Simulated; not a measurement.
Course of a relaxation: Pd3S

The guess for Pd3S was made by a generator: random cell by space group and Wyckoff sites (P3m1, No. 156). Lengths were set from tabulated atomic sizes, so they are only a guess.

```
Pd S
1.0
     4.08862    0.00000    0.00000
    -2.04431    3.54085    0.00000
     0.00000    0.00000    4.60259
Pd S
3 1
Direct
  0.51795 0.48205 0.38032
  0.51795 0.03590 0.38032
  0.96410 0.48205 0.38032
  0.00000 0.00000 0.20761
```

Computed with an electronic-structure code, DFT PBE, scalar-relativistic, plane waves, PAW. Cutoff 420 eV, Gaussian smearing, Γ-centred meshes. Cell and atoms relax first on a coarse mesh and then on a finer one. In between, the cell is made exact in the group found at 0.06 Å. In metals the finer mesh still leaves noise of several meV/atom or more. The steps can't lower the symmetry of their start. No spin polarisation in the relaxation; trial moments died out in a coarse test.

Steps on the 6×6×4 mesh (4 atoms, 23 steps). The free energy counts from the last step; some steps are skipped; the plane-wave basis is renewed at times, which shifts energy and pressure.

| step | ΔF (meV/atom) | V (Å³/atom) | P (GPa) | largest force component (eV/Å) |
| --- | --- | --- | --- | --- |
| 1 | 6494.9 | 16.66 | 201.63 | 44.293 |
| 2 | 2604.9 | 18.34 | 94.90 | 5.426 |
| 3 | 1419.3 | 20.05 | 51.72 | 0.767 |
| 4 | 791.2 | 21.74 | 24.01 | 0.243 |
| 6 | 530.2 | 22.87 | 1.13 | 0.495 |
| 7 | 502.9 | 22.05 | -0.82 | 0.080 |
| 8 | 484.2 | 20.96 | -1.18 | 0.048 |
| 9 | 460.4 | 19.82 | -1.11 | 0.046 |
| 10 | 427.5 | 18.69 | -1.25 | 0.107 |
| 11 | 373.1 | 17.57 | -1.40 | 0.353 |
| 13 | 241.8 | 15.43 | 1.35 | 0.697 |
| 14 | 213.7 | 15.18 | -0.04 | 0.384 |
| 15 | 209.0 | 15.46 | -3.21 | 0.032 |
| 16 | 206.5 | 15.21 | 0.78 | 0.001 |
| 17 | 206.4 | 15.24 | 0.02 | 0.001 |
| 18 | 61.1 | 15.24 | 12.04 | 0.001 |
| 20 | 8.9 | 16.63 | -3.35 | 0.000 |
| 21 | 0.4 | 16.28 | -0.46 | 0.003 |
| 22 | 0.3 | 16.23 | 0.00 | 0.002 |
| 23 | 0.0 | 16.23 | -0.02 | 0.002 |

The relaxed structure, after a last relaxation on the converged mesh:

Space group P6/mmm (No. 191). a = 5.274 Å, b = 5.274 Å, c = 2.717 Å, α = 90.00°, β = 90.00°, γ = 120.00°
```csv
atom,site,symmetry,x,y,z
Pd,3f,mmm,0.5000,0.5000,0.0000
S,1a,6/mmm,0.0000,0.0000,0.0000
```

The symmetry goes from P3m1 (No. 156) to P6/mmm (No. 191). The volume per atom shrinks by 1.8 %, from 16.7 to 16.4 Å³. The shortest distance goes from 1.82 Å (Pd–Pd) to 2.64 Å (Pd–S and Pd–Pd). The energy falls by about 6.4 eV/atom (the start's value is from the coarse mesh). The end is written in a standard setting, so origin, axes and order of atoms can differ from the start's. Pd has 6 Pd at 2.64–2.72 Å and 2 S at 2.64 Å; S has 6 Pd at 2.64 Å and 2 S at 2.72 Å.

```
Volume per atom                             : 16.36 Å³
Density                                     : 8.91 g/cm³
Formation energy                            : +0.23 eV/atom
Gap on the 12×12×16 mesh of the 4-atom cell : 0 eV (a metal)
```

The zero of energy is the elements' standard structures at the same level; no fitted shifts are applied.

The last run used Gaussian smearing of 0.10 eV. The reference form of S is held partly by dispersion forces, which this level lacks. A structure relaxed within its symmetry needn't be a true minimum. In all, the 4 runs took 4.4 min on 1 thread of Intel(R) Xeon(R) Platinum 8259CL CPU @ 2.50GHz (Skylake/Cascade Lake), with other jobs on the host. Another cell of Pd3S relaxed alike, in Cmcm (a Materials Project cell), lies 0.45 eV/atom lower, so this cell isn't the stable form at this level.
